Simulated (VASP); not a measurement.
# Cs2SnBr6 (Fm-3m) in VASP: electric field gradients with PBEsol

Aim: the electric field gradients of Cs2SnBr6 with PBEsol.

All numbers are computed with VASP 6.6.1; they aren't measurements. Logs are shortened: lines on timing, memory, paths and dates and some standing lists are left out, and cuts for length are marked.

## Step 1: The crystal as given

The structure is cubic, space group Fm-3m (No. 225). The conventional cell has a = 10.986 Å, b = 10.986 Å, c = 10.986 Å, α = 90.00°, β = 90.00°, γ = 90.00°. Cs (site symmetry -43m) is surrounded by 12 Br at 3.89 Å. Around Sn (site symmetry m-3m) lie 6 Br at 2.63 Å. Br (site symmetry 4mm) has 1 Sn at 2.63 Å as nearest neighbours.

The cell is a database's computed one.

## Step 2: Electric field gradients, PBEsol

INCAR

```
SYSTEM = Cs2SnBr6
ALGO = Normal ; EDIFF = 1E-7
ENCUT = 600 ; GGA = PS
ISIF = 2 ; ISMEAR = -1
LASPH = .True. ; LCHARG = .False.
LEFG = .True. ; LREAL = .False.
LWAVE = .False. ; NELM = 60
PREC = Accurate ; SIGMA = 0.02
```

KPOINTS

```
k-points
0
Gamma
  4 4 4
  0 0 0
```

POSCAR

```
Cs2SnBr6
1.0
    0.0000000000      5.4931416073      5.4931416073
    5.4931416073      0.0000000000      5.4931416073
    5.4931416073      5.4931416073      0.0000000000
Cs Sn Br
2 1 6
Direct
    0.7500000000      0.7500000000      0.7500000000
    0.2500000000      0.2500000000      0.2500000000
    0.0000000000      0.0000000000      0.0000000000
    0.2393516100      0.2393516100      0.7606483900
    0.7606483900      0.7606483900      0.2393516100
    0.7606483900      0.2393516100      0.2393516100
    0.2393516100      0.7606483900      0.2393516100
    0.2393516100      0.7606483900      0.7606483900
    0.7606483900      0.2393516100      0.7606483900
```

Potentials or basis: VASP PAW PBE potentials, release 64 (Cs_sv, Sn_d, Br).

The run is started by

```sh
> cat potpaw_PBE.64/Cs_sv/POTCAR potpaw_PBE.64/Sn_d/POTCAR potpaw_PBE.64/Br/POTCAR > POTCAR
> mpirun -np 1 vasp_std > vasp.out
```

OUTCAR:

```text
SYSTEM = Cs2SnBr6
   EDIFF = 1E-7
   ENCUT = 600
   GGA = PS
   ISIF = 2
   ISMEAR = -1
   LASPH = .True.
   LREAL = .False.
   NELM = 60
   PREC = Accurate

 ion  position               nearest neighbor table
   1  0.750  0.750  0.750-
   2  0.250  0.250  0.250-
   3  0.000  0.000  0.000-   4 2.63   5 2.63   6 2.63   7 2.63   8 2.63   9 2.63
   4  0.239  0.239  0.761-   3 2.63
   5  0.761  0.761  0.239-   3 2.63
   6  0.761  0.239  0.239-   3 2.63
   7  0.239  0.761  0.239-   3 2.63
   8  0.239  0.761  0.761-   3 2.63
   9  0.761  0.239  0.761-   3 2.63

  LATTYP: Found a face centered cubic cell.
 ALAT       =    10.9862832146

  Lattice vectors:

 A1 = (   0.0000000000,   5.4931416073,   5.4931416073)
 A2 = (   5.4931416073,   0.0000000000,   5.4931416073)
 A3 = (   5.4931416073,   5.4931416073,   0.0000000000)

Analysis of symmetry for initial positions (statically):
=====================================================================
 Subroutine PRICEL returns:
 Original cell was already a primitive cell.

 Routine SETGRP: Setting up the symmetry group for a
 face centered cubic supercell.

 Subroutine GETGRP returns: Found 48 space group operations
 (whereof 48 operations were pure point group operations)
 out of a pool of 48 trial point group operations.

The static configuration has the point symmetry O_h .

Analysis of symmetry for dynamics (positions and initial velocities):
=====================================================================
 Subroutine PRICEL returns:
 Original cell was already a primitive cell.

 Routine SETGRP: Setting up the symmetry group for a
 face centered cubic supercell.

 Subroutine GETGRP returns: Found 48 space group operations
 (whereof 48 operations were pure point group operations)
 out of a pool of 48 trial point group operations.

The dynamic configuration has the point symmetry O_h .

 Subroutine INISYM returns: Found 48 space group operations
 (whereof 48 operations are pure point group operations),
 and found     1 'primitive' translations

----------------------------------------------------------------------------------------

                                     Primitive cell

  volume of cell :     331.5068

  direct lattice vectors                    reciprocal lattice vectors
     0.000000000  5.493141607  5.493141607    -0.091022594  0.091022594  0.091022594
     5.493141607  0.000000000  5.493141607     0.091022594 -0.091022594  0.091022594
     5.493141607  5.493141607  0.000000000     0.091022594  0.091022594 -0.091022594

  length of vectors
     7.768475361  7.768475361  7.768475361     0.157655758  0.157655758  0.157655758

  position of ions in fractional coordinates (direct lattice)
     0.750000000  0.750000000  0.750000000
     0.250000000  0.250000000  0.250000000
     0.000000000  0.000000000  0.000000000
     0.239351610  0.239351610  0.760648390
     0.760648390  0.760648390  0.239351610
     0.760648390  0.239351610  0.239351610
     0.239351610  0.760648390  0.239351610
     0.239351610  0.760648390  0.760648390
     0.760648390  0.239351610  0.760648390

  ion indices of the primitive-cell ions
   primitive index   ion index
                 1           1
                 2           2
                 3           3
                 4           4
                 5           5
                 6           6
                 7           7
                 8           8
                 9           9

----------------------------------------------------------------------------------------

 KPOINTS: k-points

Automatic generation of k-mesh.
 Grid dimensions read from file:
 generate k-points for:    4    4    4

 Generating k-lattice:

  Cartesian coordinates                     Fractional coordinates (reciprocal lattice)
    -0.022755649  0.022755649  0.022755649     0.250000000  0.000000000  0.000000000
     0.022755649 -0.022755649  0.022755649     0.000000000  0.250000000  0.000000000
     0.022755649  0.022755649 -0.022755649     0.000000000  0.000000000  0.250000000

  Length of vectors
     0.039413939  0.039413939  0.039413939

  Shift w.r.t. Gamma in fractional coordinates (k-lattice)
     0.000000000  0.000000000  0.000000000

 Subroutine IBZKPT returns following result:
 ===========================================

 Found      8 irreducible k-points:

 Following reciprocal coordinates:
            Coordinates               Weight
  0.000000  0.000000  0.000000      1.000000
  0.250000  0.000000  0.000000      8.000000
  0.500000  0.000000  0.000000      4.000000
  0.250000  0.250000  0.000000      6.000000
  0.500000  0.250000  0.000000     24.000000
 -0.250000  0.250000  0.000000     12.000000
  0.500000  0.500000  0.000000      3.000000
 -0.250000  0.500000  0.250000      6.000000
   k-points           NKPTS =      8   k-points in BZ     NKDIM =      8   number of bands    NBANDS=     44
   number of dos      NEDOS =    301   number of ions     NIONS =      9
   total plane-waves  NPLWV = 262144
   dimension x,y,z NGX =    64 NGY =   64 NGZ =   64
   dimension x,y,z NGXF=   128 NGYF=  128 NGZF=  128
   ions per type =               2   1   6
   NGX,Y,Z   is equivalent  to a cutoff of  13.70, 13.70, 13.70 a.u.
   NGXF,Y,Z  is equivalent  to a cutoff of  27.39, 27.39, 27.39 a.u.
 SYSTEM =  Cs2SnBr6
   PREC   = accura    normal or accurate (medium, high low for compatibility)
   ISTART =      0    job   : 0-new  1-cont  2-samecut
   ICHARG =      2    charge: 1-file 2-atom 10-const
   ISPIN  =      1    spin polarized calculation?
   LNONCOLLINEAR =      F non collinear calculations
   LSORBIT =      F    spin-orbit coupling
   LASPH  =      T    aspherical Exc in radial PAW
   ENCUT  =  600.0 eV  44.10 Ry    6.64 a.u.  15.52 15.52 15.52*2*pi/ulx,y,z
   NELM   =     60;   NELMIN=  2; NELMDL= -5     # of ELM steps
   EDIFF  = 0.1E-06   stopping-criterion for ELM
   LREAL  =      F    real-space projection
   EDIFFG = 0.1E-05   stopping-criterion for IOM
   NSW    =      0    number of steps for IOM
   IBRION =     -1    ionic relax: 0-MD 1-quasi-New 2-CG
   NFREE  =      0    steps in history (QN), initial steepest desc. (CG)
   ISIF   =      2    stress and relaxation
   ISYM   =      2    0-nonsym 1-usesym 2-fastsym
   POTIM  = 0.5000    time-step for ionic-motion
   TEBEG  =    0.0;   TEEND  =   0.0 temperature during run
   PSTRESS=    0.0 pullay stress
   NELECT =      74.0000    total number of electrons
   NUPDOWN=      -1.0000    fix difference up-down
   EMIN   =  10.00;   EMAX   =-10.00  energy-range for DOS
   EFERMI =   0.00;   METHOD = LEGACY
   ISMEAR =    -1;   SIGMA  =   0.02  broadening in eV -4-tet -1-fermi 0-gaus
   EFERMI_NEDOS =   21; number of points for ismear=-14 and -15
   IALGO  =     38    algorithm
   IMIX   =      4    mixing-type and parameters
     AMIX     =   0.40;   BMIX     =  1.00
     AMIX_MAG =   1.60;   BMIX_MAG =  1.00
  volume/ion in A,a.u.               =      36.83       248.57
  Fermi-wavevector in a.u.,A,eV,Ry     =   0.993088  1.876665 13.418402  0.986225
  Thomas-Fermi vector in A             =   2.124946
   LORBIT       =      0    0 simple, 1 ext, 2 COOP (PROOUT), +10 PAW based schemes
   GGA     = PS    functional components
   LHFCALC =     F    Hartree Fock is set to
   AEXX    =    0.0000 exact exchange contribution
   IVDW    =     0    specifies the selected vdW correction
   LEPSILON=     F    determine dielectric tensor
   LRPA    =     F    only Hartree local field effects (RPA)
 non-spin polarized calculation
  energy-cutoff  :      600.00
  volume of cell :      331.51
 maximum number of plane-waves:     11096
 NGX is ok and might be reduce to    64
   NGX = 31   NGY = 31   NGZ = 31

 number of electron      74.0000002 magnetization

 Free energy of the ion-electron system (eV)
  ---------------------------------------------------
  ext. energy  EPLUGINS =         0.00000000
  ---------------------------------------------------
  free energy    TOTEN  =       -28.54324950 eV

  energy without entropy =      -28.54324950  energy(sigma->0) =      -28.54324950

 E-fermi :   0.2390     XC(G=0):  -8.1263

 val. band max:       -0.2067533355   @ k =   0.0000   0.0000   0.0000
 cond. band min:       1.1735175538   @ k =   0.0000   0.0000   0.0000
 fundamental gap:      1.3802708893
 Fermi energy:         0.2390042046

 k-point     1 :       0.0000    0.0000    0.0000
  band No.  band energies     occupation
      1     -20.9970      2.00000
      2     -20.9970      2.00000
      3     -20.8997      2.00000
      4     -20.8997      2.00000
      5     -20.8997      2.00000
      6     -19.6983      2.00000
[... 36 lines left out ...]
     43       5.3424      0.00000
     44       5.3424      0.00000
[... 288 lines left out ...]
      4     -20.8997      2.00000
      5     -20.8997      2.00000
      6     -19.6925      2.00000
[... 36 lines left out ...]
     43       6.8050      0.00000
     44       6.9287      0.00000

------------------------ aborting loop because EDIFF is reached ----------------------------------------

  FORCE on cell =-STRESS in cart. coord.  units (eV):
  Direction    XX          YY          ZZ          XY          YZ          ZX
  --------------------------------------------------------------------------------------
  -------------------------------------------------------------------------------------
  Total       -0.9858986     -0.9858986     -0.9858986     -0.0000000     -0.0000000      0.0000000
  in kB       -4.7648634     -4.7648634     -4.7648634     -0.0000000     -0.0000000      0.0000000
  external PRESSURE =      -4.7648634 kB  Pullay stress =       0.0000000 kB

 VOLUME and BASIS-vectors are now :
 -----------------------------------------------------------------------------
  energy-cutoff  :      600.00
  volume of cell :      331.51
      direct lattice vectors                 reciprocal lattice vectors
     0.000000000  5.493141607  5.493141607    -0.091022594  0.091022594  0.091022594
     5.493141607  0.000000000  5.493141607     0.091022594 -0.091022594  0.091022594
     5.493141607  5.493141607  0.000000000     0.091022594  0.091022594 -0.091022594

 POSITION                                       TOTAL-FORCE (eV/Angst)
 -----------------------------------------------------------------------------------
      8.23971      8.23971      8.23971         0.000000      0.000000     -0.000000
      2.74657      2.74657      2.74657         0.000000      0.000000     -0.000000
      0.00000      0.00000      0.00000         0.000000      0.000000     -0.000000
      5.49314      5.49314      2.62958         0.000000      0.000000     -0.016203
      5.49314      5.49314      8.35670         0.000000      0.000000      0.016203
      2.62958      5.49314      5.49314        -0.016203      0.000000     -0.000000
      5.49314      2.62958      5.49314         0.000000     -0.016203     -0.000000
      8.35670      5.49314      5.49314         0.016203      0.000000     -0.000000
      5.49314      8.35670      5.49314         0.000000      0.016203     -0.000000
 -----------------------------------------------------------------------------------
    total drift:                               -0.000000     -0.000000      0.000000

  FREE ENERGIE OF THE ION-ELECTRON SYSTEM (eV)
  ---------------------------------------------------
  free  energy   TOTEN  =       -28.5432494973 eV

  energy  without entropy=      -28.5432494972  energy(sigma->0) =      -28.54324950

 Electric field gradients (V/A^2)
---------------------------------------------------------------------
 ion       V_xx      V_yy      V_zz      V_xy      V_xz      V_yz
---------------------------------------------------------------------
   1      -0.000    -0.000     0.000    -0.000    -0.000    -0.000
   2      -0.000    -0.000     0.000    -0.000    -0.000    -0.000
   3       0.000    -0.000     0.000    -0.001    -0.001    -0.001
   4    -178.247  -178.247   356.493    -0.000    -0.000    -0.000
   5    -178.247  -178.247   356.493    -0.000    -0.000    -0.000
   6     356.493  -178.247  -178.247    -0.000    -0.000    -0.000
   7    -178.247   356.493  -178.247    -0.000    -0.000    -0.000
   8     356.493  -178.247  -178.247    -0.000    -0.000    -0.000
   9    -178.247   356.493  -178.247    -0.000    -0.000    -0.000
---------------------------------------------------------------------

 Electric field gradients after diagonalization (V/A^2)
 (convention: |V_zz| > |V_xx| > |V_yy|)
----------------------------------------------------------------------
 ion       V_xx      V_yy      V_zz     asymmetry (V_yy - V_xx)/ V_zz
----------------------------------------------------------------------
   1       0.000     0.000    -0.001       0.000
   2       0.000     0.000    -0.001       0.000
   3       0.001     0.001    -0.002       0.000
   4    -178.247  -178.247   356.493       0.000
   5    -178.247  -178.247   356.493       0.000
   6    -178.247  -178.247   356.493       0.000
   7    -178.247  -178.247   356.493       0.000
   8    -178.247  -178.247   356.493       0.000
   9    -178.247  -178.247   356.493       0.000
----------------------------------------------------------------------

           NMR quadrupolar parameters

 Cq : quadrupolar parameter    Cq=e*Q*V_zz/h
 eta: asymmetry parameters     (V_yy - V_xx)/ V_zz
 Q  : nuclear electric quadrupole moment in mb (millibarn)
----------------------------------------------------------------------
 ion       Cq(MHz)       eta       Q (mb)
----------------------------------------------------------------------
   1      -0.000       0.000       1.000
   2      -0.000       0.000       1.000
   3      -0.000       0.000       1.000
   4       0.862       0.000       1.000
   5       0.862       0.000       1.000
   6       0.862       0.000       1.000
   7       0.862       0.000       1.000
   8       0.862       0.000       1.000
   9       0.862       0.000       1.000
----------------------------------------------------------------------
```

Wall time 2.4 min (1 thread of Intel Xeon 6975P-C (Granite Rapids), shared host); peak memory 0.65 GiB.

Results:

```
Free energy            : -28.5432 eV
Pressure               : -0.5 GPa
Largest force          : 0.016 eV/Å
Band gap on the k mesh : 1.38 eV, direct
```

Forces in eV/Å, atoms in the order of the input:
```
Cs   0.000  0.000  0.000
Cs   0.000  0.000  0.000
Sn   0.000  0.000  0.000
Br   0.000  0.000 -0.016
Br   0.000  0.000  0.016
Br  -0.016  0.000  0.000
Br   0.000 -0.016  0.000
Br   0.016  0.000  0.000
Br   0.000  0.016  0.000
```

Levels at points of the mesh, in eV from the valence-band top:
| k point | band 34 | band 35 | band 36 | band 37 | band 38 | band 39 | band 40 | band 41 |
| --- | --- | --- | --- | --- | --- | --- | --- | --- |
| (0.00, 0.00, 0.00) | -0.41 | 0.00 | 0.00 | 0.00 | 1.38 | 4.90 | 5.16 | 5.16 |
| (0.50, 0.00, 0.00) | -0.44 | -0.25 | -0.24 | -0.24 | 2.22 | 4.84 | 6.16 | 6.33 |
| (0.50, 0.50, 0.00) | -0.66 | -0.63 | -0.63 | -0.02 | 2.45 | 5.93 | 5.93 | 6.27 |

Electric field gradients, principal values (V/Å²):
| atom | Vxx | Vyy | Vzz |
| --- | --- | --- | --- |
| 1 Cs | 0.000 | 0.000 | -0.001 |
| 2 Cs | 0.000 | 0.000 | -0.001 |
| 3 Sn | 0.001 | 0.001 | -0.002 |
| 4 Br | -178.247 | -178.247 | 356.493 |
| 5 Br | -178.247 | -178.247 | 356.493 |
| 6 Br | -178.247 | -178.247 | 356.493 |
| 7 Br | -178.247 | -178.247 | 356.493 |
| 8 Br | -178.247 | -178.247 | 356.493 |
| 9 Br | -178.247 | -178.247 | 356.493 |

Caveat: the PAW data sets were made with another functional, which shifts forces and pressure a little; spin-orbit coupling is left out, which moves the levels of the heavy elements. A k mesh can miss the band edges.
